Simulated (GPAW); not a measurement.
Ni:

```xyz
2
Lattice="2.4480 0.0000 0.0000 -1.2240 2.1201 0.0000 0.0000 0.0000 4.0728" Properties=species:S:1:pos:R:3 pbc="T T T"
Ni    1.2240    0.7067    3.0546
Ni    0.0000    1.4134    1.0182
```

This isn't the form of Ni at room conditions, which is fcc.

```yaml
Program: GPAW 26.7.0
Task: relaxation of cell and atoms
Functional: PW91
Potentials_or_basis: PAW data sets generated in the run's folder for this functional
Cutoff: 600 eV
Basis: pw
k_mesh: 8 × 8 × 4
Occupations: fermi-dirac, width 0.05 eV
Spin: collinear spin, ferromagnetic start
Starting_moments: "[1.0, 1.0] μB"
```

At the start: pressure 9.1 GPa; volume 10.57 Å³/atom.

**Question.** How do energy, volume and symmetry change on relaxing?

**Answer.** Over 18 steps the energy falls by 12.9 meV/atom and the volume is 10.99 Å³/atom (+4.0 %); space group P6_3/mmc (No. 194, to 0.05 Å); moment 1.24 μB per cell.

The path:
| step | energy change (eV) | largest force (eV/Å) | pressure (GPa) | volume (Å³) |
| --- | --- | --- | --- | --- |
| 1 | 0.0000 | 0.0000 | 9.12 | 21.14 |
| 2 | -0.0099 | 0.0000 | 6.93 | 21.33 |
| 3 | -0.0212 | 0.0000 | 3.29 | 21.67 |
| 4 | -0.0248 | 0.0000 | -0.73 | 22.09 |
| 5 | -0.0248 | 0.0000 | -0.69 | 22.09 |
| 6 | -0.0249 | 0.0000 | -0.62 | 22.08 |
| 7 | -0.0251 | 0.0000 | -0.52 | 22.07 |
| 8 | -0.0252 | 0.0000 | -0.39 | 22.05 |
| 9 | -0.0253 | 0.0000 | -0.25 | 22.04 |
| 10 | -0.0255 | 0.0000 | -0.10 | 22.02 |
| 11 | -0.0256 | 0.0000 | 0.05 | 22.00 |
| 12 | -0.0257 | 0.0000 | 0.19 | 21.99 |
| 13 | -0.0257 | 0.0000 | 0.29 | 21.98 |
| 14 | -0.0258 | 0.0000 | 0.33 | 21.97 |
| 15 | -0.0258 | 0.0000 | 0.32 | 21.97 |
| 16 | -0.0258 | 0.0000 | 0.31 | 21.97 |
| 17 | -0.0258 | 0.0000 | 0.28 | 21.98 |
| 18 | -0.0258 | 0.0000 | 0.26 | 21.98 |

Final structure:
```
CELL_PARAMETERS angstrom
2.49309 0.00000 0.00000
-1.24655 2.15908 0.00000
0.00000 0.00000 4.08325
ATOMIC_POSITIONS crystal
Ni 0.66667 0.33333 0.75000
Ni 0.33333 0.66667 0.25000
```

Caveat: the k mesh is coarse (spacing up to 0.39 Å⁻¹), so the values aren't converged; each step starts from the last one's moments, so a moment once lost doesn't come back; the stock nickel data set gives pressures a few GPa off other programs; the real-space grid changes only in steps as the cell moves.

The PW91 cell relaxation behind this (2 atoms in its input) took 9.4 min of wall time on one thread of Intel Xeon Platinum 8259CL (Skylake/Cascade Lake). The host was shared with other jobs, which can slow a run.
